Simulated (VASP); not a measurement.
## Nb2N: single point with PBE

The system is Nb2N.

```xyz
3
Lattice="3.1574 0.0000 0.0000 -1.5787 2.7344 0.0000 0.0000 0.0000 4.8567" Properties=species:S:1:pos:R:3 pbc="T T T"
Nb    1.5787    0.9115    1.2259
Nb    0.0000    1.8229    3.6308
N     0.0000    0.0000    2.4283
```

The cell comes from a database or a generator and needn't be the stable form of this composition.

* Program: VASP 6.6.1
* Task: single point
* Functional: PBE
* Potentials or basis: VASP PAW PBE potentials, release 64 (Nb_sv, N)
* Cutoff: 520 eV
* k mesh: 6 × 6 × 4
* Occupations: gaussian, width 0.1 eV
* Spin: no spin polarisation

| Item | Value |
| --- | --- |
| Pressure | -3.7 GPa |
| Largest force | 0.337 eV/Å |
| Band gap on the k mesh | none (metal or under the smearing width) |

Forces on the atoms (eV/Å):
```
Nb   0.000  0.000  0.337
Nb   0.000  0.000 -0.337
N    0.000  0.000  0.000
```

Stress tensor (GPa, compression positive):
```
-3.92  0.00  0.00
 0.00 -3.92  0.00
 0.00  0.00 -3.29
```

Levels at points of the mesh, in eV from the Fermi level:
| k point | band 11 | band 12 | band 13 | band 14 | band 15 | band 16 | band 17 | band 18 | band 19 | band 20 |
| --- | --- | --- | --- | --- | --- | --- | --- | --- | --- | --- |
| (0.00, 0.00, 0.00) | -5.77 | -5.77 | -3.35 | -0.45 | -0.36 | -0.36 | 0.03 | 0.03 | 0.61 | 1.13 |
| (0.50, 0.00, 0.00) | -5.90 | -5.76 | -3.95 | -2.04 | -0.93 | 1.54 | 1.88 | 3.03 | 3.03 | 3.56 |
| (0.00, 0.00, 0.50) | -5.92 | -5.92 | -1.98 | -1.82 | -1.13 | -1.13 | 1.71 | 1.71 | 1.82 | 2.21 |
| (0.50, 0.00, 0.50) | -5.93 | -5.66 | -2.86 | -1.57 | -1.34 | 0.27 | 0.66 | 2.36 | 2.73 | 3.08 |

Run time: 20 s on 1 thread of Intel(R) Xeon(R) Platinum 8488C (Sapphire Rapids), with other jobs on the host, peak memory 0.15 GiB.

Caveat: the k mesh is coarse (spacing up to 0.38 Å⁻¹), so the values aren't converged.
